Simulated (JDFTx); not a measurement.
# PbSe (Clausthalite) (Fm-3m) in JDFTx: a series of runs, part 2 of 2

JDFTx 1.7.0 (patched build).

## 4. Single point, PBEsol

PbSe.in reads:

```
lattice \
    0.0000000000     5.7837902633     5.7837902633 \
    5.7837902633     0.0000000000     5.7837902633 \
    5.7837902633     5.7837902633     0.0000000000
coords-type Lattice
ion Pb     0.0000000000     0.0000000000     0.0000000000 1
ion Se     0.5000000000     0.5000000000     0.5000000000 1

ion-species pseudo/Pb.upf
ion-species pseudo/Se.upf
elec-cutoff 43 344
elec-ex-corr gga-PBEsol
kpoint-folding 8 8 8
elec-smearing Fermi 0.0018374661
elec-n-bands 22
electronic-SCF nIterations 100 energyDiffThreshold 1e-09
electronic-minimize nIterations 30 energyDiffThreshold 1e-7
converge-empty-states yes
forces-output-coords Cartesian

dump-name run.$VAR
dump End Ecomponents EigStats BandEigs Kpoints Forces Stress ElecDensity
```

Potentials or basis: PseudoDojo-SR-PBEsol-0.4.1-standard.

Command:

```sh
> jdftx -c 1 -i PbSe.in -o PbSe.out
```

Output:

```text
*************** JDFTx 1.7.0 (patched build) ***************

Input parsed successfully to the following command list (including defaults):
[... the input with its defaults ...]

---------- Setting up symmetries ----------

Found 48 point-group symmetries of the bravais lattice
Found 48 space-group symmetries with basis
Applied RMS atom displacement 0 bohrs to make symmetries exact.

---------- Initializing the Grid ----------
R =
[            0      5.78379      5.78379  ]
[      5.78379            0      5.78379  ]
[      5.78379      5.78379            0  ]
unit cell volume = 386.961
G =
[  -0.543172   0.543172   0.543172  ]
[   0.543172  -0.543172   0.543172  ]
[   0.543172   0.543172  -0.543172  ]
Minimum fftbox size, Smin = [  72  72  72  ]
Chosen fftbox size, S = [  72  72  72  ]

---------- Initializing tighter grid for wavefunction operations ----------
R =
[            0      5.78379      5.78379  ]
[      5.78379            0      5.78379  ]
[      5.78379      5.78379            0  ]
unit cell volume = 386.961
G =
[  -0.543172   0.543172   0.543172  ]
[   0.543172  -0.543172   0.543172  ]
[   0.543172   0.543172  -0.543172  ]
Minimum fftbox size, Smin = [  52  52  52  ]
Chosen fftbox size, S = [  54  54  54  ]

---------- Exchange Correlation functional ----------
Initalized PBEsol GGA exchange.
Initalized PBEsol GGA correlation.

---------- Setting up pseudopotentials ----------
Width of ionic core gaussian charges (only for fluid interactions / plotting) set to 0

Reading pseudopotential file 'pseudo/Pb.upf':
  'Pb' pseudopotential, 'PBESOL' functional
  Generated using ONCVPSP code by D. R. Hamann
  14 valence electrons, 3 orbitals, 6 projectors, 1001 radial grid points, with lMax = 2
    5D    l: 2   occupation: 10.0   eigenvalue: -0.777665
    6S    l: 0   occupation:  2.0   eigenvalue: -0.444510
    6P    l: 1   occupation:  2.0   eigenvalue: -0.129233
  Core radius for overlap checks: 2.30 bohrs.

Reading pseudopotential file 'pseudo/Se.upf':
  'Se' pseudopotential, 'PBESOL' functional
  Generated using ONCVPSP code by D. R. Hamann
  16 valence electrons, 3 orbitals, 6 projectors, 1001 radial grid points, with lMax = 2
    3D    l: 2   occupation: 10.0   eigenvalue: -1.952113
    4S    l: 0   occupation:  2.0   eigenvalue: -0.635470
    4P    l: 1   occupation:  4.0   eigenvalue: -0.239251
  Core radius for overlap checks: 1.83 bohrs.

Initialized 2 species with 2 total atoms.

Folded 1 k-points by 8x8x8 to 512 k-points.

---------- Setting up k-points, bands, fillings ----------
Reduced to 29 k-points under symmetry.
Computing the number of bands and number of electrons
Calculating initial fillings.
nElectrons:  30.000000   nBands: 22   nStates: 29

----- Setting up reduced wavefunction bases (one per k-point) -----
average nbasis = 5211.705 , ideal nbasis = 5211.519

---------- Setting up ewald sum ----------
Optimum gaussian width for ewald sums = 2.626897 bohr.
Real space sum over 1331 unit cells with max indices [  5  5  5  ]
Reciprocal space sum over 2197 terms with max indices [  6  6  6  ]

---------- Allocating electronic variables ----------
Initializing wave functions:  linear combination of atomic orbitals
Note: number of bands (22) exceeds available atomic orbitals (18)
Pb pseudo-atom occupations:   s ( 2 )  p ( 2 )  d ( 10 )
Se pseudo-atom occupations:   s ( 2 )  p ( 4 )  d ( 10 )
	FillingsUpdate:  mu: +0.375784738  nElectrons: 30.000000
LCAOMinimize: Iter:   0  F: -171.7562284679398772  |grad|_K:  2.292e-03  alpha:  1.000e+00
	FillingsUpdate:  mu: +0.363117604  nElectrons: 30.000000
LCAOMinimize: Iter:   1  F: -171.7734559310276552  |grad|_K:  3.428e-04  alpha:  3.829e-01  linmin: -2.202e-01  cgtest:  9.237e-01
LCAOMinimize: Encountered beta<0, resetting CG.
	FillingsUpdate:  mu: +0.361253572  nElectrons: 30.000000
LCAOMinimize: Iter:   2  F: -171.7738082133309661  |grad|_K:  8.379e-06  alpha:  4.281e-01  linmin:  2.225e-01  cgtest: -5.319e-01
	FillingsUpdate:  mu: +0.361253612  nElectrons: 30.000000
LCAOMinimize: Iter:   3  F: -171.7738085426724410  |grad|_K:  4.755e-06  alpha:  9.529e-01  linmin: -1.747e-05  cgtest:  5.631e-01
	FillingsUpdate:  mu: +0.361278896  nElectrons: 30.000000
LCAOMinimize: Iter:   4  F: -171.7738086092692527  |grad|_K:  1.053e-07  alpha:  4.198e-01  linmin:  3.016e-03  cgtest: -9.866e-03
LCAOMinimize: Converged (|Delta F|<1.000000e-06 for 2 iters).

-------- Electronic minimization -----------
Will mix electronic density at each iteration.
	FillingsUpdate:  mu: +0.361278896  nElectrons: 30.000000
	FillingsUpdate:  mu: +0.348927332  nElectrons: 30.000000
SCF: Cycle:  0   F: -171.800904908928032   dF: -2.710e-02   |Residual|: 3.045e-02   |deigs|: 1.324e-01
	FillingsUpdate:  mu: +0.346909478  nElectrons: 30.000000
SCF: Cycle:  1   F: -171.802716453876684   dF: -1.812e-03   |Residual|: 1.032e-02   |deigs|: 1.061e-02
	FillingsUpdate:  mu: +0.346455067  nElectrons: 30.000000
SCF: Cycle:  2   F: -171.802786621009432   dF: -7.017e-05   |Residual|: 3.767e-03   |deigs|: 2.782e-03
	FillingsUpdate:  mu: +0.346607032  nElectrons: 30.000000
SCF: Cycle:  3   F: -171.802789840814228   dF: -3.220e-06   |Residual|: 6.587e-04   |deigs|: 2.914e-04
	FillingsUpdate:  mu: +0.346647747  nElectrons: 30.000000
SCF: Cycle:  4   F: -171.802790281534044   dF: -4.407e-07   |Residual|: 2.254e-04   |deigs|: 1.146e-04
	FillingsUpdate:  mu: +0.346681382  nElectrons: 30.000000
SCF: Cycle:  5   F: -171.802790417086953   dF: -1.356e-07   |Residual|: 7.894e-05   |deigs|: 1.017e-04
	FillingsUpdate:  mu: +0.346694915  nElectrons: 30.000000
SCF: Cycle:  6   F: -171.802790441544687   dF: -2.446e-08   |Residual|: 1.809e-05   |deigs|: 6.840e-05
	FillingsUpdate:  mu: +0.346694524  nElectrons: 30.000000
SCF: Cycle:  7   F: -171.802790450963840   dF: -9.419e-09   |Residual|: 7.294e-06   |deigs|: 1.693e-04
	FillingsUpdate:  mu: +0.346694906  nElectrons: 30.000000
SCF: Cycle:  8   F: -171.802790452829385   dF: -1.866e-09   |Residual|: 1.434e-06   |deigs|: 9.788e-05
	FillingsUpdate:  mu: +0.346694955  nElectrons: 30.000000
SCF: Cycle:  9   F: -171.802790453832586   dF: -1.003e-09   |Residual|: 1.547e-06   |deigs|: 1.767e-04
	FillingsUpdate:  mu: +0.346694961  nElectrons: 30.000000
SCF: Cycle: 10   F: -171.802790453999819   dF: -1.672e-10   |Residual|: 8.287e-07   |deigs|: 9.447e-05
	FillingsUpdate:  mu: +0.346694931  nElectrons: 30.000000
SCF: Cycle: 11   F: -171.802790454104752   dF: -1.049e-10   |Residual|: 7.623e-07   |deigs|: 1.653e-04
SCF: Converged (|Delta E|<1.000000e-09 for 2 iters).

Setting wave functions to eigenvectors of Hamiltonian
Converging empty states (this may take a while): |deigs|: 4.386e-04

# Stress tensor in Cartesian coordinates [Eh/a0^3]:
[  1.69641e-05            0            0  ]
[            0  1.69641e-05            0  ]
[            0            0  1.69641e-05  ]

# Ionic positions in lattice coordinates:
ion Pb   0.000000000000000   0.000000000000000   0.000000000000000 1
ion Se   0.500000000000000   0.500000000000000   0.500000000000000 1

# Forces in Cartesian coordinates:
force Pb   0.000000000000000  -0.000000000000000   0.000000000000000 1
force Se   0.000000000000000  -0.000000000000000   0.000000000000000 1

# Energy components:
   Eewald =     -110.6782003385670663
       EH =       49.9322482668986325
     Eloc =     -132.8763591169067695
      Enl =      -66.8812082939308539
      Exc =      -43.7806362879262139
 Exc_core =       19.6151885924442198
       KE =      112.8661965572034376
-------------------------------------
     Etot =     -171.8027706207845711
       TS =        0.0000198333201946
-------------------------------------
        F =     -171.8027904541047519

IonicMinimize: Iter:   0  F: -171.802790454104752  |grad|_K:  2.161e-42
IonicMinimize: Converged (|grad|_K<1.000000e-04).

#--- Lowdin population analysis ---
# oxidation-state Pb +0.360
# oxidation-state Se -0.319

Dumping 'run.eigStats' ...
	eMin: -1.395656 at state 20 ( [ +0.000000 +0.500000 +0.500000 ] spin 0 )
	HOMO: +0.342835 at state 4 ( [ +0.000000 +0.000000 +0.500000 ] spin 0 )
	mu  : +0.346695
	LUMO: +0.350552 at state 4 ( [ +0.000000 +0.000000 +0.500000 ] spin 0 )
	eMax: +0.810379 at state 27 ( [ +0.125000 +0.500000 -0.375000 ] spin 0 )
	HOMO-LUMO gap: +0.007717
	Optical gap  : +0.007717 at state 4 ( [ +0.000000 +0.000000 +0.500000 ] spin 0 )
Done!
```

What came out:

* Free energy: -4674.9921 eV
* Pressure: -0.5 GPa
* Band gap on the k mesh: 0.21 eV, direct
* Loewdin charges: Pb +0.36; Se -0.32 e

Caveat: spin-orbit coupling is left out, which as a rule narrows the gap of such compounds by several tenths of an eV.

## 5. Single point, r2SCAN

Edit PbSe.in of step 4 so:

```diff
@@ -10,7 +10,7 @@
 ion-species pseudo/Se.upf
-elec-cutoff 43 344
-elec-ex-corr gga-PBEsol
-kpoint-folding 8 8 8
+elec-cutoff 40 320
+elec-ex-corr mgga-x-r2scan mgga-c-r2scan
+kpoint-folding 5 5 5
 elec-smearing Fermi 0.0018374661
-elec-n-bands 22
+elec-n-bands 16
 electronic-SCF nIterations 100 energyDiffThreshold 1e-09
@@ -21,2 +21,2 @@
 dump-name run.$VAR
-dump End Ecomponents EigStats BandEigs Kpoints Forces Stress ElecDensity
+dump End Ecomponents EigStats BandEigs Kpoints Forces Stress ElecDensity KEdensity
```

Potentials or basis: SG15-PBE-1.2.

Command:

```sh
> jdftx -c 1 -i PbSe.in -o PbSe.out
```

Output:

```text
*************** JDFTx 1.7.0 (patched build) ***************

Input parsed successfully to the following command list (including defaults):
[... the input with its defaults ...]

---------- Setting up symmetries ----------

Found 48 point-group symmetries of the bravais lattice
Found 48 space-group symmetries with basis
Applied RMS atom displacement 0 bohrs to make symmetries exact.

---------- Initializing the Grid ----------
R =
[            0      5.78379      5.78379  ]
[      5.78379            0      5.78379  ]
[      5.78379      5.78379            0  ]
unit cell volume = 386.961
G =
[  -0.543172   0.543172   0.543172  ]
[   0.543172  -0.543172   0.543172  ]
[   0.543172   0.543172  -0.543172  ]
Minimum fftbox size, Smin = [  68  68  68  ]
Chosen fftbox size, S = [  70  70  70  ]

---------- Initializing tighter grid for wavefunction operations ----------
R =
[            0      5.78379      5.78379  ]
[      5.78379            0      5.78379  ]
[      5.78379      5.78379            0  ]
unit cell volume = 386.961
G =
[  -0.543172   0.543172   0.543172  ]
[   0.543172  -0.543172   0.543172  ]
[   0.543172   0.543172  -0.543172  ]
Minimum fftbox size, Smin = [  48  48  48  ]
Chosen fftbox size, S = [  48  48  48  ]

---------- Exchange Correlation functional ----------
Initialized LibXC exchange functional 'Re-regularized SCAN exchange by Furness et al'
Initialized LibXC correlation functional 'Re-regularized SCAN correlation by Furness et al'

---------- Setting up pseudopotentials ----------
Width of ionic core gaussian charges (only for fluid interactions / plotting) set to 0

Reading pseudopotential file 'pseudo/Pb.upf':
  'Pb' pseudopotential, 'PBE' functional
  Generated using ONCVPSP code by D. R. Hamann
  14 valence electrons, 0 orbitals, 8 projectors, 602 radial grid points, with lMax = 3
  Core radius for overlap checks: 3.09 bohrs.

Reading pseudopotential file 'pseudo/Se.upf':
  'Se' pseudopotential, 'PBE' functional
  Generated using ONCVPSP code by D. R. Hamann
  6 valence electrons, 0 orbitals, 6 projectors, 602 radial grid points, with lMax = 2
  Core radius for overlap checks: 2.56 bohrs.

Initialized 2 species with 2 total atoms.

Folded 1 k-points by 5x5x5 to 125 k-points.

---------- Setting up k-points, bands, fillings ----------
Reduced to 10 k-points under symmetry.
Computing the number of bands and number of electrons
Calculating initial fillings.
nElectrons:  20.000000   nBands: 16   nStates: 10

----- Setting up reduced wavefunction bases (one per k-point) -----
average nbasis = 4672.600 , ideal nbasis = 4675.753

---------- Setting up ewald sum ----------
Optimum gaussian width for ewald sums = 2.626897 bohr.
Real space sum over 1331 unit cells with max indices [  5  5  5  ]
Reciprocal space sum over 2197 terms with max indices [  6  6  6  ]

---------- Allocating electronic variables ----------
Initializing wave functions:  (No orbitals for LCAO)  bandwidth-limited random numbers

Setting the auxilliary hamiltonian equal to the subspace hamiltonian.

-------- Electronic minimization -----------
Will mix electronic and kinetic density at each iteration.
	FillingsUpdate:  mu: +0.756333800  nElectrons: 20.000000
	FillingsUpdate:  mu: -0.001098166  nElectrons: 20.000000
SCF: Cycle:  0   F: -56.198013023092116   dF: -1.260e+01   |Residual|: 3.863e+00   |deigs|: 1.135e+00
	FillingsUpdate:  mu: -0.021917037  nElectrons: 20.000000
SCF: Cycle:  1   F: -59.542297962092171   dF: -3.344e+00   |Residual|: 4.996e+00   |deigs|: 2.721e-01
	FillingsUpdate:  mu: -0.073601822  nElectrons: 20.000000
SCF: Cycle:  2   F: -55.718820346428949   dF: +3.823e+00   |Residual|: 7.827e+00   |deigs|: 3.669e-01
	FillingsUpdate:  mu: +0.472418891  nElectrons: 20.000000
SCF: Cycle:  3   F: -57.650448669089229   dF: -1.932e+00   |Residual|: 3.051e+00   |deigs|: 1.252e+00
	FillingsUpdate:  mu: +0.253428197  nElectrons: 20.000000
SCF: Cycle:  4   F: -65.092689302090037   dF: -7.442e+00   |Residual|: 1.475e+00   |deigs|: 2.964e-01
	FillingsUpdate:  mu: +0.199707447  nElectrons: 20.000000
SCF: Cycle:  5   F: -64.868043373877143   dF: +2.246e-01   |Residual|: 2.269e+00   |deigs|: 5.109e-02
	FillingsUpdate:  mu: +0.313136532  nElectrons: 20.000000
SCF: Cycle:  6   F: -65.607218772421376   dF: -7.392e-01   |Residual|: 1.145e+00   |deigs|: 9.073e-02
	FillingsUpdate:  mu: +0.304703505  nElectrons: 20.000000
SCF: Cycle:  7   F: -65.602883834685429   dF: +4.335e-03   |Residual|: 9.289e-01   |deigs|: 1.017e-02
	FillingsUpdate:  mu: +0.318421650  nElectrons: 20.000000
SCF: Cycle:  8   F: -65.627794993448944   dF: -2.491e-02   |Residual|: 1.185e-01   |deigs|: 2.000e-02
	FillingsUpdate:  mu: +0.331715704  nElectrons: 20.000000
SCF: Cycle:  9   F: -65.626523694308602   dF: +1.271e-03   |Residual|: 1.894e-01   |deigs|: 3.156e-02
	FillingsUpdate:  mu: +0.323196453  nElectrons: 20.000000
SCF: Cycle: 10   F: -65.628172574481795   dF: -1.649e-03   |Residual|: 7.976e-02   |deigs|: 1.268e-02
	FillingsUpdate:  mu: +0.322226369  nElectrons: 20.000000
SCF: Cycle: 11   F: -65.629230800407100   dF: -1.058e-03   |Residual|: 8.216e-03   |deigs|: 9.537e-03
	FillingsUpdate:  mu: +0.321369859  nElectrons: 20.000000
SCF: Cycle: 12   F: -65.629239921748280   dF: -9.121e-06   |Residual|: 1.210e-02   |deigs|: 1.006e-03
	FillingsUpdate:  mu: +0.321664745  nElectrons: 20.000000
SCF: Cycle: 13   F: -65.629245732614251   dF: -5.811e-06   |Residual|: 6.831e-03   |deigs|: 4.062e-04
	FillingsUpdate:  mu: +0.321950767  nElectrons: 20.000000
SCF: Cycle: 14   F: -65.629249868670769   dF: -4.136e-06   |Residual|: 7.339e-04   |deigs|: 6.619e-04
	FillingsUpdate:  mu: +0.321954443  nElectrons: 20.000000
SCF: Cycle: 15   F: -65.629250285605423   dF: -4.169e-07   |Residual|: 2.578e-04   |deigs|: 9.141e-05
	FillingsUpdate:  mu: +0.321959520  nElectrons: 20.000000
SCF: Cycle: 16   F: -65.629250324820859   dF: -3.922e-08   |Residual|: 1.986e-04   |deigs|: 4.654e-05
	FillingsUpdate:  mu: +0.321954501  nElectrons: 20.000000
SCF: Cycle: 17   F: -65.629250327630331   dF: -2.809e-09   |Residual|: 1.109e-04   |deigs|: 2.696e-05
	FillingsUpdate:  mu: +0.321959764  nElectrons: 20.000000
SCF: Cycle: 18   F: -65.629250328394079   dF: -7.637e-10   |Residual|: 3.768e-05   |deigs|: 2.190e-05
	FillingsUpdate:  mu: +0.321958519  nElectrons: 20.000000
SCF: Cycle: 19   F: -65.629250328560147   dF: -1.661e-10   |Residual|: 6.934e-06   |deigs|: 1.851e-05
SCF: Converged (|Delta E|<1.000000e-09 for 2 iters).

Setting wave functions to eigenvectors of Hamiltonian
Converging empty states (this may take a while): |deigs|: 1.464e-04

# Stress tensor in Cartesian coordinates [Eh/a0^3]:
[ -1.73186e-05            0            0  ]
[            0 -1.73186e-05            0  ]
[            0            0 -1.73186e-05  ]

# Ionic positions in lattice coordinates:
ion Pb   0.000000000000000   0.000000000000000   0.000000000000000 1
ion Se   0.500000000000000   0.500000000000000   0.500000000000000 1

# Forces in Cartesian coordinates:
force Pb  -0.000000000000000  -0.000000000000000   0.000000000000000 1
force Se  -0.000000000000000  -0.000000000000000   0.000000000000000 1

# Energy components:
   Eewald =      -53.8904018425373437
       EH =       12.9689208606643831
     Eloc =      -28.2300670843692885
      Enl =      -18.2822589467822354
      Exc =       -8.7774706020456339
       KE =       30.5820272941298370
-------------------------------------
     Etot =      -65.6292503209402867
       TS =        0.0000000076198594
-------------------------------------
        F =      -65.6292503285601470

IonicMinimize: Iter:   0  F: -65.629250328560147  |grad|_K:        nan
IonicMinimize: None of the convergence criteria satisfied after 0 iterations.

Dumping 'run.eigStats' ...
	eMin: -0.306838 at state 7 ( [ +0.000000 +0.400000 +0.400000 ] spin 0 )
	HOMO: +0.296018 at state 2 ( [ +0.000000 +0.000000 +0.400000 ] spin 0 )
	mu  : +0.321959
	LUMO: +0.347219 at state 2 ( [ +0.000000 +0.000000 +0.400000 ] spin 0 )
	eMax: +0.753916 at state 9 ( [ +0.200000 +0.400000 -0.400000 ] spin 0 )
	HOMO-LUMO gap: +0.051201
	Optical gap  : +0.051201 at state 2 ( [ +0.000000 +0.000000 +0.400000 ] spin 0 )
Done!
[note: mu as printed may lie anywhere between the filled and the empty levels]
```

What came out:

- Free energy: -1785.8629 eV
- Pressure: 0.5 GPa

Caveat: the k mesh is coarse; this odd mesh misses L, where the gap lies, so gap, dielectric constants and Born charges aren't listed; the potentials were made for another functional, which shifts forces and pressure.

## 6. Summary

```tsv
level	potentials or basis	k mesh	cutoff (eV)	gap on the mesh (eV)	pressure (GPa)
LDA	PseudoDojo-SR-LDA-0.4.1-standard	8 × 8 × 8	1170	0.19	-2.1
PBEsol	PseudoDojo-SR-PBEsol-0.4.1-standard	8 × 8 × 8	1170	0.21	-0.5
r2SCAN	SG15-PBE-1.2	5 × 5 × 5	1088	-	0.5
```

Alike in all rows: task single point; no spin polarisation; cell as given; smearing fermi-dirac 0.05 eV.

Caveats: spin-orbit coupling is left out, which as a rule narrows the gap of such compounds by several tenths of an eV (some runs); the empty levels aren't tightly converged (some runs); the potentials were made for another functional, which shifts forces and pressure (some runs).

Total energies depend on the potentials used, so only differences within one code and one set of settings carry meaning.

## 7. Against experiment

Step 2. A measured gap of PbSe is 0.28 eV (direct; 300 K; a printed reference work, monograph); the calculated 0.19 eV misses it by -0.09 eV. 2 values of this kind are on record (0.15 to 0.28 eV); this one was drawn at random. Spin-orbit coupling on Pb, Se is left out. The value is that of LDA on a finite k mesh, which can miss the band edges, without temperature or zero-point motion. Semilocal functionals fall short of measured gaps as a rule.

Step 4. Against the measured gap of PbSe, 0.15 eV (direct; 4.2 K; a printed reference work, monograph), the calculated 0.21 eV is off by +0.06 eV. 2 values of this kind are on record (0.15 to 0.28 eV); this one was drawn at random. Spin-orbit coupling on Pb, Se is left out. The value is that of PBEsol on a finite k mesh, which can miss the band edges, without temperature or zero-point motion.
